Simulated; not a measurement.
Na₂PdC₂: competing structures

Level of theory: DFT PBE, scalar-relativistic, plane waves, PAW. Settings: cutoff 420 eV, Γ-centred meshes no coarser than 0.19 Å⁻¹ for metals and 0.3 Å⁻¹ for insulators (2π included), Gaussian smearing.

All energies are static (0 K, no zero-point motion). Larger cells and other orderings weren't all tried, so the list isn't exhaustive. For metals, differences of a few meV/atom aren't resolved. No run is spin-polarised.

| # | started from | space group | atoms | V (Å³/atom) | ΔE (meV/atom) | gap on mesh (eV) |
| --- | --- | --- | --- | --- | --- | --- |
| 1 | database cell | P-3m1 (No. 164) | 5 | 18.6 | 0 | 0.95 |
| 2 | ThCr2Si2 type | I4/mmm (No. 139) | 5 | 14.9 | 613 | 0.00 |

The lowest structure: Space group P-3m1 (No. 164), trigonal, a = 4.514 Å, c = 5.264 Å. Na has 3 C at 2.66 Å, 3 Pd at 2.99 Å, 3 C at 3.16 Å and 3 Na at 3.49 Å (next Na at 3.93 Å); Pd is coordinated by 2 C at 2.00 Å; C is coordinated by 1 C at 1.27 Å. Its energy against the elements is 0.025 eV/atom, so it is unstable even against them. Formation energies are uncorrected and refer to the lowest elemental structures computed at the same level.

```
Na Pd C
1.0
     4.51373    0.00000    0.00000
    -2.25687    3.90901    0.00000
     0.00000    0.00000    5.26383
Na Pd C
2 1 2
Direct
  0.33333 0.66667 0.72033
  0.66667 0.33333 0.27967
  0.00000 0.00000 0.00000
  0.00000 0.00000 0.62042
  0.00000 0.00000 0.37958
```

The second: Space group I4/mmm (No. 139), tetragonal, a = 4.060 Å, c = 9.059 Å. Na is coordinated by 4 C at 2.60 Å, 4 Na at 2.87 Å and 4 Pd at 3.04 Å (next C at 3.54 Å); around Pd lie 8 C at 2.94 Å and 8 Na at 3.04 Å; around C lie 1 C at 1.28 Å.

(1) At what pressure would number 2, the only denser structure, take over if both were incompressible?

Answers

(1) ΔE/ΔV is 613 meV/atom over 18.58 − 14.93 Å³/atom, about 27 GPa. This crude estimate ignores compression.

Cost: 9 of the runs behind this needed 2.2 s to 2.8 min of wall time each (median 13 s), on 1 to 4 threads of various AMD EPYC, Arm Neoverse and Intel Xeon processors (where recorded). Some hosts were shared, and the program was a development build.
